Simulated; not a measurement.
The system is CuO.

```
Cu O
1.0
     2.34465   -1.71340    0.00000
     2.34465    1.71340    0.00000
    -0.86055    0.00000    5.05944
Cu O
2 2
Direct
  0.00320 0.49680 0.00000
  0.49680 0.00320 0.50000
  0.57140 0.40560 0.25370
  0.40560 0.57140 0.75370
```

Base run:

```yaml
Program: an electronic-structure code
Functional: BLYP
Potentials_or_basis: built-in PAW
Cutoff: 420 eV
Density_cutoff: 1680 eV
k_mesh: 10 × 10 × 5
Occupations: fermi-dirac, width 0.05 eV
Spin: no spin polarisation
```

Its results: band gap on the k mesh none (metal or under the smearing width); pressure 12.4 GPa; largest force 0.779 eV/Å.

The run is repeated on the same cell with these changes: functional from BLYP to LDA. What comes out?

Band gap on the k mesh none (metal or under the smearing width); pressure -9.6 GPa; largest force 0.790 eV/Å.

LDA binds more tightly than BLYP, so the same cell stands under less pressure.

Caveats: the run has no spin polarisation; semilocal functionals often make such compounds metallic where correlation or magnetic order opens a gap, which also shifts bond lengths; the PAW data sets come from PBE, with cores solved anew for the run's functional, which leaves a small shift of forces and pressure; the potentials were made for another functional, which shifts forces and pressure (some runs).

Not every run made on this cell is shown here.

Wall-clock times with 4 atoms in the input: LDA band structure, 18 s; BLYP band structure, 19 s. They ran on 2 threads of Arm Neoverse V2. Launch command: `dft run input.yaml --threads 2 --pin off --max-ram 5632MiB --backend cpu --events-out ev --progress --plain --runs-dir out`. This isn't a like-for-like benchmark. The hosts were shared with other jobs. The program was a development build.
